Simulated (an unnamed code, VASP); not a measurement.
Two plane-wave programs on VH2

File INCAR:

```
SYSTEM = VH2
PREC = Accurate
ENCUT = 520
EDIFF = 1E-6
ISMEAR = 0
SIGMA = 0.1
LREAL = .False.
LASPH = .True.
NELM = 150
ALGO = Fast
ISIF = 2
LWAVE = .False.
LCHARG = .True.
ISPIN = 2
MAGMOM = 2 0 0
LORBIT = 11
LMAXMIX = 4
GGA = PE
LELF = .True.
LVHAR = .True.
NBANDS = 18
```

File KPOINTS:

```
regular mesh
0
Gamma
  8 8 8
  0 0 0
```

Contents of POSCAR:

```
VH2
1.0
    0.0000000000      2.1355000000      2.1355000000
    2.1355000000      0.0000000000      2.1355000000
    2.1355000000      2.1355000000      0.0000000000
V H
1 2
Direct
    0.0000000000      0.0000000000      0.0000000000
    0.2500000000      0.2500000000      0.2500000000
    0.7500000000      0.7500000000      0.7500000000
```

Input for the unnamed code:

```yaml
crystal:
  lattice:
    - [0.0, 2.1355, 2.1355]
    - [2.1355, 0.0, 2.1355]
    - [2.1355, 2.1355, 0.0]
  atoms:
    - { symbol: V, position: [0.0, 0.0, 0.0], spin: 2.0 }
    - { symbol: H, position: [0.25, 0.25, 0.25] }
    - { symbol: H, position: [0.75, 0.75, 0.75] }
basis:
  ecutwfc: 420
kpoints:
  mp_grid: { grid: [8, 8, 8] }
hamiltonian:
  xc: pbe
scf:
  occupations: { method: gaussian, width: 0.1 }
  lower_state_search: "off"
output:
  forces: true
  stress: true
  eigenvalues: true
  populations: true
magnetization:
  spin_polarized: true
```

Alike in both runs: task single point; functional PBE; k mesh 8 × 8 × 8; occupations gaussian, width 0.1 eV; collinear spin.

```csv
,VASP,unnamed code
version,VASP 6.6.1,unnamed code
potentials or method,"VASP PAW PBE potentials, release 64 (V_sv, H)","scalar-relativistic, plane waves, PAW"
plane-wave cutoff (eV),520,420
valence electrons in the cell,15,15
```

The unnamed code gave:

* gap on the k mesh at the Fermi level (eV): none
* pressure (GPa): -6.8
* net moment per atom (μB): 0.00

Task: What did VASP give for the same quantities?

Result: gap on the k mesh at the Fermi level (eV): none; pressure (GPa): -6.7; net moment per atom (μB): 0.00.

A gap of «none» marks a metal or a gap that the smearing closes. The unnamed code warned: «seeded_moment_not_kept».

How long it took:

- unnamed code: 1.6 s of wall time on 1 thread of an AMD EPYC 9R45 (Zen 5), started by `dft run input.yaml --threads 1 --pin off --max-ram 2560MiB --backend cpu --events-out ev --progress --plain --runs-dir out`.

Each run was timed once on a shared host, so it is rough. A run may also have computed things that aren't shown. The unnamed code was a development build. These times show the scale of the cost.
